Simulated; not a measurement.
## A run on AlGa₃N₄ that went wrong

Intended: AlGa₃N₄, PBE, plane waves and PAW. The input:

```yaml
crystal:
  lattice:
    - [4.47168536, 0.0, 0.0]
    - [0.0, 4.47168536, 0.0]
    - [0.0, 0.0, 4.47168536]
  atoms:
    - { symbol: Al, position: [0.0, 0.0, 0.0] }
    - { symbol: Ga, position: [0.5, 0.5, 0.0] }
    - { symbol: Ga, position: [0.5, 0.0, 0.5] }
    - { symbol: Ga, position: [0.0, 0.5, 0.5] }
    - { symbol: "N", position: [0.75571442, 0.75571442, 0.24428558] }
    - { symbol: "N", position: [0.75571442, 0.24428558, 0.75571442] }
    - { symbol: "N", position: [0.24428558, 0.75571442, 0.75571442] }
    - { symbol: "N", position: [0.24428558, 0.24428558, 0.24428558] }
total_charge: 1
basis:
  ecutwfc: 420
kpoints:
  mp_grid: { grid: [6, 6, 6] }
hamiltonian:
  xc: pbe
scf:
  occupations: { method: fixed }
output:
  forces: true
  stress: true
  eigenvalues: true
```

Command:

```bash
dft run input.yaml --threads 2 --pin off --max-ram 5120MiB --backend cpu --events-out ev --progress --plain --runs-dir out
```

Output, shortened:

```text
Error: inconsistent input (scf.occupations.method, magnetization): a σ = 0 step fill (method: fixed, or a smearing width below the step floor) cannot realise an odd electron count (61) without a locked total moment — the per-k integer fill puts the same N_el/2 bands in each spin channel …
```

Problem. Why did this happen?

Solution. The fault is a charge on a gapped cell under fixed occupations. An odd number of electrons can't fill whole bands in two equal spin channels. The cure is a smearing, or a spin lock.

The change to the input:

```diff
 scf:
-  occupations: { method: fixed }
+  occupations: { method: gaussian, width: 0.05 }
```

Result of the mended run: a pressure of 12.30 GPa, a largest force of 0.206 eV/Å, no gap.

The mended run took 4.1 s on 2 threads of Intel(R) Xeon(R) Processor @ 2.70GHz, on a shared host, peak memory 0.37 GiB.